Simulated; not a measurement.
Runs of the program on Pt. The structure is cubic, space group Fm-3m (No. 225). Conventional cell: a = 3.922 Å, b = 3.922 Å, c = 3.922 Å, α = 90.00°, β = 90.00°, γ = 90.00°. Around Pt (site symmetry m-3m) lie 12 Pt at 2.77 Å.

```tsv
task	level	potentials or basis	spin	U	cell	k mesh	cutoff (eV)	smearing	sphere radius (all atoms)	start of the occupations	double counting	hubbard projectors	basis error allowed	other keys	gap on the mesh (eV)	pressure (GPa)	moment (μB)
band structure	r2SCAN+D4	all-electron LAPW, scalar-relativistic	collinear, ferromagnetic start	-	as given	12 × 12 × 12	611	tetrahedron	0.971 Å	-	-	-	0.002 eV/atom	hamiltonian.pseudopotentials.lapw.muffin_tin_radii = 0.971	-	(a)	0.00
single point	PBE+D3(BJ)+ATM+U	all-electron LAPW, scalar-relativistic	non-collinear, ferromagnetic start	Pt d U = 4.5 eV	cell squeezed	9 × 9 × 9	351	fermi-dirac 0.01 eV	-	auto	fll	ortho-atomic	0.0001 eV/atom	hamiltonian.pseudopotentials.lapw.basis_error = 0.0001	none	19.1	0.50
relaxation of cell and atoms	r2SCAN+rVV10	all-electron PAW datasets made for the crystal	off	-	relaxed from: cell strained at random at fixed volume	12 × 12 × 12	-	fermi-dirac 0.025 eV	-	-	-	-	-	-	-	0.0	-
projected density of states	PBEsol	all-electron LAPW, scalar-relativistic	collinear, ferromagnetic start	-	cell strained at random at fixed volume	12 × 12 × 12	280	cold 0.05 eV	-	-	-	-	0.001 eV/atom	-	-	-0.5	0.00
band structure	PBEsol+D3(BJ)	all-electron LAPW, scalar-relativistic	non-collinear, ferromagnetic start	-	cell strained at random at fixed volume	9 × 9 × 9	302	fermi-dirac 0.1 eV	-	-	-	-	0.0005 eV/atom	-	-	-8.7	0.00
band structure	r2SCAN+U	all-electron PAW datasets made for the crystal	off	Pt d U = 7 eV	cell strained at random at fixed volume	12 × 12 × 12	310	fermi-dirac 0.15 eV	-	auto	amf	augmentation-sphere	-	-	none	7.5	-
projected density of states	LDA	all-electron LAPW, inner shells corrected to Dirac's equation	collinear, random start	-	volume scaled by 0.8	12 × 12 × 12	346	cold 0.05 eV	-	-	-	-	0.0005 eV/atom	-	-	105.2	0.05
```

**Question.** Estimate the missing entries.

**Answer.** (a) 1.9.

Caveats: spin-orbit coupling is left out, which moves the levels of the heavy elements (some runs); pairwise dispersion overbinds metals, which lowers pressure and volume (some runs); the starting moments weren't kept (some runs); the k mesh is thin for a metal, which can move the energy by tens of meV per atom (some runs); the U is typed as a test and isn't derived for this compound (some runs); with tetrahedron occupations forces and stress needn't match the slope of the energy (some runs); U is the effective U less J, on atomic orbitals that reach past the spheres (some runs).

A k mesh can miss the band edges, and the runs leave out spin-orbit coupling on Pt.

A gap of «none» marks a metal or a gap under the smearing width.

The runs don't all hold the same shells in valence.

Run times: 7 timed runs behind this needed 64 s to 5.1 min of wall time each (median 4.6 min), on one thread of Intel Xeon Platinum 8488C (Sapphire Rapids). For example: r2SCAN+U band structure, 64 s; r2SCAN+D4 band structure, 3.2 min; PBEsol+D3(BJ) band structure, 5.1 min. Launch command: `dft run input.yaml --threads 1 --pin off --max-ram 2560MiB --backend cpu --events-out ev --progress --plain --runs-dir out`. This isn't a like-for-like benchmark. The hosts were shared, and the program was a development build.
